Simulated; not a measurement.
Crystal: TlCrTe2.

```
Tl Te Cr
1.0
     4.10983    0.00000    0.00000
    -2.05492    3.55922    0.00000
     0.00000    0.00000    7.94888
Tl Te Cr
1 2 1
Direct
  0.00000 0.00000 0.00000
  0.33333 0.66667 0.31670
  0.66667 0.33333 0.68330
  0.00000 0.00000 0.50000
```

The cell comes from a database or a generator and needn't be the stable form of this composition.

Base run:

| Quantity | Value |
| --- | --- |
| Program | unnamed code |
| Functional | r2SCAN |
| Potentials or basis | built-in PAW |
| Cutoff | 500 eV (not typed: the program's choice for these potentials) |
| k mesh | 8 × 8 × 4 |
| Occupations | fermi-dirac, width 0.05 eV |
| Spin | collinear spin, ferromagnetic start |
| Starting moments | [0.0, 0.0, 0.0, 3.0] μB |
| Hubbard terms | Cr d U = 2 eV |

Its results: band gap on the k mesh none (metal or under the smearing width); pressure 1.1 GPa; net moment 3.06 μB per cell; site moments Tl -0.04; Te -0.24; Cr +3.55 μB; largest force 0.189 eV/Å.

Task: The run is repeated on the same cell with these changes: hubbard terms from Cr d U = 2 eV to Cr d U = 1 eV. What comes out?

Result: Band gap on the k mesh none (metal or under the smearing width); pressure 0.5 GPa; net moment 3.05 μB per cell; site moments Tl -0.03; Te -0.20; Cr +3.42 μB; largest force 0.077 eV/Å.

Caveats: the magnetic or orbital state may not be the lowest; spin-orbit coupling is left out, which moves the levels of the heavy elements; a cell with one magnetic atom can't hold antiferromagnetic order, which such compounds often take; the PAW data sets come from PBE, with cores solved anew for the run's functional, which leaves a small shift of forces and pressure; the U is typed as a test and isn't derived for this compound.

Cost: of two timed runs behind this (r2SCAN+U band structure; inputs of 4 atoms), the shorter took 50 s of wall time and the longer 5.9 min, on 2 threads of Intel Xeon Platinum 8488C (Sapphire Rapids). Launch command: `dft run input.yaml --threads 2 --pin off --max-ram 5632MiB --backend cpu --events-out ev --progress --plain --runs-dir out`. The hosts were shared, and the program was a development build.
